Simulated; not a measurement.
The calculation used DFT PBE+D3(BJ), scalar-relativistic, plane waves, PAW. Settings: cutoff 420 eV, Γ-centred meshes spaced at most about 0.3 Å⁻¹, and about 0.25 Å⁻¹ or finer for metals (2π included), Gaussian smearing. Spin is collinear.

These are static total energies at zero pressure.

Compare these two cells of CrO2, each relaxed at this level.

A. (parallel moments up to 1.7 μB)

```
CELL_PARAMETERS angstrom
4.42131 0.00000 0.00000
0.00000 4.42131 0.00000
0.00000 0.00000 2.91233
ATOMIC_POSITIONS crystal
Cr 0.00000 0.00000 0.50000
Cr 0.50000 0.50000 0.00000
O 0.19674 0.19674 0.00000
O 0.30326 0.69674 0.50000
O 0.80326 0.80326 0.00000
O 0.69674 0.30326 0.50000
```

B. (parallel moments up to 1.7 μB)

```
CELL_PARAMETERS angstrom
2.88053 0.00000 0.00000
-1.44026 2.49461 0.00000
0.00000 0.00000 4.51284
ATOMIC_POSITIONS crystal
Cr 0.00000 0.00000 0.00000
O 0.33333 0.66667 0.78919
O 0.66667 0.33333 0.21080
```

Problem. Which would you expect to be lower, and how large is the difference?

Solution. A is lower, by 196 meV/atom. A has the rutile type, space group P4_2/mnm (No. 136), 9.5 Å³/atom and no gap on its mesh; B has the cadmium iodide type, space group P-3m1 (No. 164), 10.8 Å³/atom and no gap. Counting O atoms around Cr (those within 1.25 times the shortest such distance or 1.15 times the sum of covalent radii), A and B both have Cr 6. Origin: A, reached from a Materials Project cell; B, invented.

In such compounds of Cr a zero gap at this level may well be an artefact, since no Hubbard U is applied. The magnetic state reached may not be the lowest. Cells relaxed within their symmetry can be saddle points. Some types were kept out of the candidates beforehand, so the set may lack a known form.
